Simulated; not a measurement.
# What a change of settings does to a run on LuN

The cell is the one relaxed in the Materials Project (mp-1102), not relaxed further here; entries there can be hypothetical.

First run: DFT, PBEsol, all-electron PAW with datasets made for the crystal, scalar-relativistic.

Command: `dft run input.yaml --threads 1 --pin off --max-ram 2048MiB --backend cpu --events-out ev --progress --plain --runs-dir out` The run took 16 s on 1 thread of Arm Neoverse V1 (shared host).

```yaml
crystal:
  lattice:
    - [0.0, 2.3619761711, 2.3619761711]
    - [2.3619761711, 0.0, 2.3619761711]
    - [2.3619761711, 2.3619761711, 0.0]
  atoms:
    - { symbol: Lu, position: [0.0, 0.0, 0.0] }
    - { symbol: "N", position: [0.5, 0.5, 0.5] }
kpoints:
  mp_grid: { grid: [12, 12, 12] }
  band_path:
    path:
      - [0.0, 0.0, 0.0]
      - [0.5, 0.0, 0.5]
      - [0.625, 0.25, 0.625]
      - [0.375, 0.375, 0.75]
      - [0.0, 0.0, 0.0]
      - [0.5, 0.5, 0.5]
      - [0.5, 0.25, 0.75]
      - [0.5, 0.0, 0.5]
    npoints: 8
scf:
  occupations: { method: fermi_dirac, width: 0.05 }
hamiltonian:
  xc: pbesol
  pseudopotentials: { kind: all_electron, datasets: crystal }
output:
  forces: true
  stress: true
  eigenvalues: true
  efg: { contact_densities: true }
```

Result: converged; pressure -2.55 GPa; no gap on the k mesh; 10 SCF iterations.

Spin–orbit coupling is left out, though it moves levels of the heavy atoms by tenths of an eV or more.

The input is then changed:

```diff
@@ -8,5 +8,5 @@
     - { symbol: "N", position: [0.5, 0.5, 0.5] }
 kpoints:
-  mp_grid: { grid: [12, 12, 12] }
+  mp_grid: { grid: [12, 12, 12], shift: [0.5, 0.5, 0.5] }
   band_path:
     path:
@@ -22,4 +22,5 @@
 scf:
   occupations: { method: fermi_dirac, width: 0.05 }
+  mixing: { algorithm: broyden, beta: 0.7, ndim: 2 }
 hamiltonian:
   xc: pbesol
```

Predict the outcome of the changed run.

It converged; energy at zero smearing +0.2 meV/atom from the first run; pressure -2.50 GPa; gap on the k mesh 0.05 eV (the mesh can miss the band edges); 12 SCF iterations.
